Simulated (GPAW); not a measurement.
**TiAg: band structure with PBEsol**

Crystal: TiAg.

```xyz
4
Lattice="2.9038 0.0000 0.0000 0.0000 2.9038 0.0000 0.0000 0.0000 8.1327" Properties=species:S:1:pos:R:3 pbc="T T T"
Ag    1.4519    0.0000    5.0972
Ag    0.0000    1.4519    3.0355
Ti    1.4519    0.0000    0.9476
Ti    0.0000    1.4519    7.1851
```

The cell comes from a database or a generator and needn't be the stable form of this composition.

| Property | Result |
| --- | --- |
| Program | GPAW 26.7.0 |
| Task | band structure |
| Functional | PBEsol |
| Potentials or basis | PAW data sets generated in the run's folder for this functional |
| Cutoff | 600 eV |
| Basis | pw |
| k mesh | 9 × 9 × 4 |
| Occupations | fermi-dirac, width 0.05 eV |
| Spin | spin-orbit coupling, no magnetisation |
| Maxiter | 150 |
| Band path | GXMGZRAZ,XR,MA |
| Band points | 60 |
| spin axis theta (degrees) | 90 |
| spin axis phi (degrees) | 0 |
| Soc after scf | second variation |

```
Pressure                : -3.9 GPa
Largest force           : 0.109 eV/Å
Band gap along the path : none (metal or under the smearing width)
```

Forces in eV/Å, atoms in the order of the input:
```
Ag   0.000  0.000  0.036
Ag   0.000  0.000 -0.036
Ti   0.000  0.000 -0.109
Ti   0.000  0.000  0.109
```

Stress tensor (GPa, compression positive):
```
-4.05  0.00  0.00
 0.00 -4.05  0.00
 0.00  0.00 -3.64
```

Levels at the corners of the path, in eV from the Fermi level:
```
point  band 56  band 57  band 58  band 59  band 60  band 61
    Γ    -1.50    -1.04    -1.04     0.16     0.16     1.16
    X    -1.04    -0.17    -0.17    -0.17    -0.17     0.38
    M    -1.27     1.57     1.57     1.57     1.57     1.85
    Γ    -1.50    -1.04    -1.04     0.16     0.16     1.16
    Z    -1.49    -0.77    -0.77     0.15     0.15     0.63
    R    -0.95    -0.47    -0.47    -0.47    -0.47     0.43
    A    -0.94     0.29     0.29     0.29     0.29     2.47
    Z    -1.49    -0.77    -0.77     0.15     0.15     0.63
    X    -1.04    -0.17    -0.17    -0.17    -0.17     0.38
    R    -0.95    -0.47    -0.47    -0.47    -0.47     0.43
    M    -1.27     1.57     1.57     1.57     1.57     1.85
    A    -0.94     0.29     0.29     0.29     0.29     2.47
```

It took 3.5 min on 1 thread of Arm Neoverse V2, on a shared host, peak memory 0.66 GiB.

Caveat: spin-orbit coupling was added after a scalar SCF, so levels and gaps hold it while energy, forces, pressure and moments don't; this program's spin-orbit splittings come out too wide for heavy elements.
